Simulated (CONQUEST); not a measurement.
**SnTe under changes of volume**

One of the cells (31.281 Å³/atom); the others are scaled copies at fixed shape and fractional positions:

```xyz
4
Lattice="4.4560 0.0000 0.0000 0.0000 4.4560 0.0000 0.0000 0.0000 6.3017" Properties=species:S:1:pos:R:3 pbc="T T T"
Te    0.0000    0.0000    3.1509
Te    2.2280    2.2280    0.0000
Sn    0.0000    0.0000    0.0000
Sn    2.2280    2.2280    3.1509
```

* Program: CONQUEST 1.3
* Functional: LDA
* Potentials or basis: PseudoDojo NC LDA, DZP, grid of 48 × 48 × 60 points
* k mesh: 6 × 6 × 4
* Occupations: fermi-dirac, width 0.05 eV
* Spin: no spin polarisation

| volume (Å³/atom) | energy over the lowest point (meV/atom) | pressure (GPa) |
| --- | --- | --- |
| 29.404 | ? | ? |
| 30.030 | 0.88 | 0.9 |
| 30.656 | 0.00 | -0.4 |
| 31.281 | 2.86 | -1.0 |
| 31.907 | 8.76 | -2.0 |
| 32.532 | 17.68 | -2.6 |
| 33.158 | 29.72 | -3.5 |

**Question.** What does the run at 29.404 Å³/atom give?

**Answer.** Energy over the lowest point 6.92 meV/atom; pressure 2.1 GPa.

Worked out: A Birch-Murnaghan fit of order 3 (a polynomial in V^(-2/3)) to the other rows has its minimum at 30.48 Å³/atom with B0 = V·E''(V) = 44 GPa (rough, since the energies scatter). It gives 5.27 meV/atom at 29.404 Å³/atom, against the run's 6.92, and -dE/dV = 1.6 GPa, against 2.1.

Energies are extrapolated to zero smearing.

Caveats: the basis of atomic orbitals isn't converged, which shifts pressures, moduli and gaps; the run breaks the cell's symmetry a little (some runs).

Run times: 7 timed runs behind this (LDA equation of state) took 55 to 58 s of wall time each (median 56 s), on one thread of AMD EPYC 7R43 (Zen 3). Launch command: `Conquest`. The hosts were shared, so the times are rough.
